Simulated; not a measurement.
**Band structure of YMg**

```
CELL_PARAMETERS angstrom
3.79700 0.00000 0.00000
0.00000 3.79700 0.00000
0.00000 0.00000 3.79700
ATOMIC_POSITIONS crystal
Y 0.50000 0.50000 0.50000
Mg 0.00000 0.00000 0.00000
```

Atoms are numbered in the order listed.

The cell comes from COD entry 1539461, which wasn't checked; take it as a given geometry.

Spin polarisation is left out, and whether a magnetic state lies lower isn't shown here.

The calculation used DFT, r2SCAN, all-electron LAPW, scalar-relativistic.

Settings: a Γ-centred 9×9×9 k mesh, Fermi–Dirac smearing of 0.05 eV, basis error target 1 meV/atom, no spin polarisation.

Points in fractions of the reciprocal vectors of this cell: Γ (0, 0, 0), X (0, 0.5, 0), M (0.5, 0.5, 0), R (0.5, 0.5, 0.5). The path joins them by straight lines in the order Γ–X–M–Γ–R–X–R–M; legs that retrace an earlier one aren't tabulated. Energies are in eV from the Fermi level.

(1) Metal or insulator at this level of theory?

(2) Tabulate bands 14 to 18, counted from the lowest band of the run, along the path.

Answers

(1) No gap opens: metallic or semimetallic.

(2) 
| k (1/Å) | point | band 14 | band 15 | band 16 | band 17 | band 18 |
| --- | --- | --- | --- | --- | --- | --- |
| 0.00 | Γ | -5.94 | -0.18 | -0.18 | 3.83 | 3.83 |
| 0.17 |  | -5.81 | -0.22 | -0.12 | 3.37 | 3.37 |
| 0.33 |  | -5.42 | -0.46 | 0.06 | 2.71 | 2.71 |
| 0.50 |  | -4.80 | -1.10 | 0.32 | 2.18 | 2.18 |
| 0.66 |  | -4.00 | -2.04 | 0.56 | 1.84 | 1.84 |
| 0.83 | X | -3.12 | -2.98 | 0.66 | 1.72 | 1.72 |
| 0.99 |  | -2.97 | -2.95 | 0.73 | 1.46 | 1.77 |
| 1.16 |  | -2.87 | -2.55 | 0.85 | 0.89 | 1.91 |
| 1.32 |  | -2.76 | -1.90 | 0.34 | 0.84 | 2.09 |
| 1.49 |  | -2.66 | -1.11 | -0.04 | 0.46 | 2.26 |
| 1.65 | M | -2.62 | -0.36 | -0.18 | -0.18 | 2.33 |
| 1.89 |  | -2.83 | -1.15 | -0.18 | 0.78 | 2.31 |
| 2.12 |  | -3.83 | -0.82 | -0.18 | 1.33 | 2.36 |
| 2.36 |  | -4.92 | -0.18 | -0.18 | 1.75 | 2.64 |
| 2.59 |  | -5.68 | -0.18 | -0.11 | 2.91 | 3.23 |
| 2.82 | Γ | -5.94 | -0.18 | -0.18 | 3.83 | 3.83 |
| 3.11 |  | -5.55 | -0.12 | -0.12 | 2.64 | 3.19 |
| 3.40 |  | -4.46 | -0.05 | -0.05 | 1.40 | 2.20 |
| 3.68 |  | -3.03 | -0.42 | -0.42 | 1.13 | 2.01 |
| 3.97 |  | -1.84 | -1.03 | -1.03 | 2.23 | 2.75 |
| 4.26 | R | -1.29 | -1.29 | -1.29 | 2.29 | 3.43 |
| 4.49 |  | -1.65 | -1.15 | -1.11 | 2.48 | 2.78 |
| 4.73 |  | -2.25 | -1.20 | -0.58 | 1.65 | 1.88 |
| 4.96 |  | -2.69 | -2.03 | 0.24 | 1.20 | 2.23 |
| 5.19 |  | -2.92 | -2.82 | 0.80 | 1.19 | 1.86 |
| 5.43 | X | -3.12 | -2.98 | 0.66 | 1.72 | 1.72 |
| 6.60 | R | -1.29 | -1.29 | -1.29 | 2.29 | 3.43 |
| 6.76 |  | -1.49 | -1.21 | -1.21 | 2.66 | 2.68 |
| 6.93 |  | -1.89 | -0.97 | -0.97 | 1.47 | 3.09 |
| 7.09 |  | -2.27 | -0.64 | -0.64 | 0.49 | 2.76 |
| 7.26 |  | -2.53 | -0.32 | -0.32 | -0.14 | 2.46 |
| 7.43 | M | -2.62 | -0.36 | -0.18 | -0.18 | 2.33 |

Run time: the run behind this (2 atoms in its input) took 5.2 s of wall time on one thread (processor not recorded). The command was `dft run input.yaml --threads 1 --pin off --max-ram 2048MiB --backend cpu --events-out ev --progress --plain --runs-dir out`. The program was a development build.
